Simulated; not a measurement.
TaNi3:

```
CELL_PARAMETERS angstrom
-1.81350 1.81350 3.72750
1.81350 -1.81350 3.72750
1.81350 1.81350 -3.72750
ATOMIC_POSITIONS crystal
Ta 0.00000 0.00000 0.00000
Ni 0.50000 0.50000 0.00000
Ni 0.25000 0.75000 0.50000
Ni 0.75000 0.25000 0.50000
```

Base run:

```yaml
Program: an electronic-structure code
Functional: PBE
Potentials_or_basis: built-in PAW
Cutoff: "420 eV (not typed: the program's choice for these potentials)"
k_mesh: 9 × 9 × 9
Occupations: fermi-dirac, width 0.05 eV
Spin: collinear spin, ferromagnetic start
Starting_moments: "[0.0, 1.2666666667, 1.2666666667, 1.2666666667] μB"
Fixed_moment: 3.8 μB
```

Its results: pressure 13.1 GPa; site moments Ta +0.53; Ni +1.06, +0.88 μB.

**Question.** After a change of settings the same cell gave: pressure 3.1 GPa; site moments Ta +0.12; Ni +0.25, +0.15 μB. Which change was it?
A. fixed moment from 3.8 μB to 6 μB; moments at the start from [0.0, 1.27, 1.27, 1.27] to [0.0, 2.0, 2.0, 2.0]
B. fixed moment from 3.8 μB to 0.8 μB; moments at the start from [0.0, 1.27, 1.27, 1.27] to [0.0, 0.27, 0.27, 0.27]
C. fixed moment from 3.8 μB to 3 μB; moments at the start from [0.0, 1.27, 1.27, 1.27] to [0.0, 1.0, 1.0, 1.0]
D. fixed moment from 3.8 μB to 4.5 μB; moments at the start from [0.0, 1.27, 1.27, 1.27] to [0.0, 1.5, 1.5, 1.5]

**Answer.** B.

Caveats: the total moment is fixed, so each spin has its own Fermi level; the thresholds are loose for stress.

Run times: 7 timed runs behind this (PBE single point; inputs of 4 atoms) took 13 to 24 s of wall time each (median 15 s), on 2 threads of Arm Neoverse V1. Launch command: `dft run input.yaml --threads 2 --pin off --max-ram 5632MiB --backend cpu --events-out ev --progress --plain --runs-dir out`. The hosts were shared, and the program was a development build.
